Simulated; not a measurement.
## Calculated gradients around a point defect for ZrO2 with fluorine replacing O

Defect: fluorine replacing O, cell charge +1, 48 atoms; a supercell of ZrO2 (baddeleyite type, P2_1/c) built from an entry of the Crystallography Open Database (COD; perhaps a calculated or model structure), with the ions relaxed around the defect (PBE).

```
CELL_PARAMETERS angstrom
-5.99646 5.20230 5.25516
4.30094 -5.20230 5.25516
5.99646 5.20230 -5.25516
ATOMIC_POSITIONS crystal
Zr 0.11178 0.24557 0.15696
Zr 0.62715 0.74048 0.16050
Zr 0.62445 0.24275 0.65711
Zr 0.12688 0.74404 0.65875
Zr 0.41703 0.50680 0.63371
Zr 0.91884 0.01124 0.63528
Zr 0.91428 0.50956 0.13224
Zr 0.42030 0.99320 0.12670
Zr 0.87716 0.76008 0.84476
Zr 0.37494 0.25758 0.84209
Zr 0.37238 0.75569 0.33949
Zr 0.87287 0.25891 0.34394
Zr 0.59492 0.50409 0.37683
Zr 0.08519 0.99585 0.36991
Zr 0.08214 0.49256 0.86622
Zr 0.58234 0.99182 0.86331
O 0.61645 0.46217 0.59862
O 0.12013 0.96566 0.60489
O 0.11460 0.46494 0.10137
O 0.61909 0.96062 0.10176
O 0.13878 0.28875 0.40644
O 0.64123 0.78755 0.40693
O 0.63887 0.28445 0.90269
O 0.14241 0.78746 0.90691
O 0.37822 0.52414 0.38607
O 0.88185 0.03743 0.39842
O 0.87956 0.53728 0.89565
O 0.38323 0.03626 0.89914
O 0.86378 0.71810 0.59907
O 0.36144 0.21460 0.59539
O 0.36220 0.71056 0.09478
O 0.86105 0.21360 0.09596
F 0.33380 0.19732 0.19824
O 0.83989 0.70846 0.20317
O 0.83820 0.20701 0.70196
O 0.33891 0.70642 0.69967
O 0.49687 0.54325 0.88319
O 0.00373 0.04931 0.88843
O 0.99184 0.54247 0.38099
O 0.49019 0.04159 0.37727
O 0.66249 0.79381 0.79680
O 0.16212 0.29592 0.79810
O 0.16125 0.79422 0.29938
O 0.65482 0.28916 0.29671
O 0.50411 0.45339 0.12045
O 0.00911 0.96085 0.12068
O 0.00224 0.45825 0.61776
O 0.50486 0.95478 0.61531
```

Atom numbers follow the list; atoms alike are taken as one site, whose name carries the number of the first.

The defect sits at fractional position (0.3338, 0.1973, 0.1982).

Method: Kohn–Sham DFT, PBE, plane waves and PAW, scalar-relativistic, 420 eV cutoff, Γ-centred 3×3×3 k-points, Fermi–Dirac smearing 0.01 eV, cell charge +1.

V_zz is the principal component of the electric field gradient with the largest magnitude, η = (V_xx − V_yy)/V_zz and C_Q = eQV_zz/h.

Moments used: Q(91Zr) = -176.0 mb; Q(17O) = -25.58 mb. A dash for C_Q marks nuclei without such a moment.

The last gradient column comes from a run on the pure host: its own cell of 12 atoms at the same lattice, PBE, 5×5×5 k-points, ions relaxed with PBE. Small differences can come from the two k-meshes. Its pressure is 5 GPa.

(1) What gradients do the nuclei at and around the defect feel?

## Answers

(1) The run is not spin-polarised.

| site | atoms alike | distance (Å) | to the next image (Å) | V_zz (10²¹ V/m²) | η | C_Q (MHz) | V_zz (η) in the pure host |
| --- | --- | --- | --- | --- | --- | --- | --- |
| F | 1 | 0.00 | 8.55 | -4.78 | 1.00 | – | O 1.02 (0.80) |
| Zr8 | 1 | 2.17 | 6.91 | 6.18 | 0.72 | -26.3 | 5.39 (0.13) |
| Zr1 | 1 | 2.19 | 7.47 | 8.41 | 0.35 | -35.8 | 5.39 (0.13) |
| Zr13 | 1 | 2.31 | 6.54 | 9.10 | 0.75 | -38.7 | 5.39 (0.13) |
| O25 | 1 | 2.51 | 6.69 | 0.57 | 0.18 | -0.353 | 1.09 (0.74) |
| O44 | 1 | 2.55 | 7.13 | -1.54 | 0.24 | 0.950 | 1.02 (0.80) |
| O26 | 1 | 5.37 | 5.57 | 1.04 | 0.87 | -0.642 | 1.09 (0.74) |
| Zr7 | 1 | 5.41 | 5.63 | 5.39 | 0.10 | -22.9 | 5.39 (0.13) |

The nearest sites are listed, then the nearest (where missing) and the farthest of each element: 8 of 48 sites, with |V_zz| up to 6.26 on the others.

Against the pure host, among the host's own atoms, the gradient tensor moves most on Zr8 at 2.17 Å, by 7.84 along its most changed direction (V_zz from 5.39 to 6.18, now along another axis); on Zr7, the farthest listed (5.41 Å), it moves by 0.97. On Zr8 and O44 the largest value lies along another axis than in the host, so the two V_zz can't be compared directly.

The impurity has 3 Zr at 2.17–2.31 Å.

The defect repeats with the cell of 48 atoms, so it feels its images. O26 and Zr7 lie about as near to a second image as to the first, so V_zz and η there (zeros too) aren't those beside a lone defect. A uniform background compensates the cell's charge. Without spin–orbit coupling (the program notes it for Zr) the gradients can shift by some per cent, and by up to a factor of two, as the program warns. The cell keeps the host's lattice, and with the defect in it the PBE pressure is 6 GPa (in a charged cell this depends on the convention for the mean potential). Where η is near 1 the sign of V_zz means little.

Timing: of two timed runs behind this (inputs of 12 to 48 atoms), the shorter took 3.6 min of wall time and the longer 8.8 min, on 1 to 4 threads of AMD EPYC 7R43 (Zen 3) or Arm Neoverse N1. Launch command of the longer: `dft run input.yaml --threads 4 --pin off --max-ram 8192MiB --backend cpu --events-out ev --progress --plain --runs-dir out`. The machines were shared with other jobs. The program was a development build.
